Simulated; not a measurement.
# Size and volume across substitutions in Na

Method: DFT PBE, scalar-relativistic, plane waves, PAW. Settings: 420 eV cutoff, 16×16×16 k-mesh, Gaussian smearing of 0.10 eV, no spin polarisation.

Starting point, cell and atoms relaxed:

```
Na
1.0
    -1.87541    1.87541    2.62889
     1.87541   -1.87541    2.62889
     1.87541    1.87541   -2.62889
Na
1
Cartesian
  0.0000 0.0000 0.0000
```

The Na site (1 of 1 atom in the primitive cell) was filled with other elements, and cell and atoms were relaxed; all kept the space group, which the relaxation cannot lower (axis ratios that it leaves free still change). L is the cube root of the primitive cell's volume, r the tabulated covalent radius (Cordero; sp³ for C, low spin for Mn, Fe and Co). The settings named are the parent's; mesh and smearing follow each cell.

Spin-orbit coupling is left out, which matters for the bands and energies of heavy elements.

| element | r (Å) | V (Å³/atom) | L (Å) | gap (eV) | ΔH_f (eV/atom) |
| --- | --- | --- | --- | --- | --- |
| Li | 1.28 | 20.10 | 2.719 | metal | -0.004 |
| Mg | 1.41 | 23.15 | 2.850 | metal | 0.011 |
| Na | 1.66 | 36.98 | 3.332 | metal | -0.002 |
| K | 2.03 | 73.55 | 4.190 | metal | -0.001 |
| Cs | 2.44 | 115.90 | 4.876 | metal | 0.000 |

Energies of formation count from the elements' standard states in the same functional (gases as molecules, bromine and mercury as crystals, carbon as graphite, phosphorus as black phosphorus), at zero temperature and without zero-point motion.

Q: Estimate the volume per atom with Rb (r = 2.20 Å) from a straight line of L against r. How good is the estimate?

A: Least squares gives L = 0.178 + 1.936 r (Å), with an rms miss of 0.060 Å, so L = 4.437 Å and V = L³/1 = 87.38 Å³/atom. The calculation gives 90.64 Å³/atom: the estimate is off by -3.6 % (0.055 Å in L), no more than the line's rms miss. One radius scale serves well here. Rb shares its group with Li, Na, K, Cs, so it has as many valence electrons, though the shells beneath differ.

Q: And its gap and formation energy?

A: Rb is a metal, with ΔH_f = -0.001 eV/atom, within the range of this series. That is zero within the method's error.

Time and hardware: 14 of the runs behind this needed 2.2 to 28 s of wall time each (median 6.1 s), on 1 to 4 threads of Intel Xeon at 2.3 GHz (where recorded). Launch command of the longest: `dft run input.yaml --threads 1 --pin off --max-ram 1331MiB --backend cpu --events-out ev --progress --plain --runs-dir out`. Some hosts were shared, so the times are rough. The program was a development build.
